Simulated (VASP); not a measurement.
Crystal: TaRu.

```
Ta Ru
1.0
     3.05634    0.00000    0.00000
     0.00000    3.05634    0.00000
     0.00000    0.00000    3.42260
Ta Ru
1 1
Direct
  0.50000 0.50000 0.50000
  0.00000 0.00000 0.00000
```

| Quantity | Value |
| --- | --- |
| Program | VASP 6.6.1 |
| Task | relaxation of cell and atoms |
| Functional | PBE |
| Dispersion | D3(BJ) |
| Potentials or basis | VASP PAW PBE potentials, release 64 (Ta_pv, Ru_pv) |
| Cutoff | 600 eV |
| k mesh | 14 × 14 × 12 |
| Occupations | gaussian, width 0.1 eV |
| Spin | no spin polarisation |

At the start: pressure -6.5 GPa; volume 15.99 Å³/atom.

Task: How do energy, volume and symmetry change on relaxing?

Result: Over 4 steps the energy falls by 8.4 meV/atom and the volume is 15.58 Å³/atom (-2.5 %); space group P4/mmm (No. 123, to 0.05 Å).

The path:
```tsv
step	energy change (eV)	largest force (eV/Å)	pressure (GPa)	volume (Å³)
1	0.0000	0.0000	-6.49	31.97
2	0.1175	0.0000	21.88	29.07
3	-0.0168	0.0000	-0.18	31.19
4	-0.0169	0.0000	-0.02	31.17
```

Final structure:
```
Ta Ru
1.0
     3.03041    0.00000    0.00000
     0.00000    3.03041    0.00000
     0.00000    0.00000    3.39384
Ta Ru
1 1
Direct
  0.50000 0.50000 0.50000
  0.00000 0.00000 0.00000
```

Caveat: pairwise dispersion overbinds metals, which lowers pressure and volume.

The PBE+D3(BJ) cell relaxation behind this (2 atoms in its input) took 3.4 min of wall time on one MPI rank of Intel Xeon 6975P-C (Granite Rapids). The command was `mpirun -np 1 vasp_std > vasp.out`. The host was shared, so the time is rough.
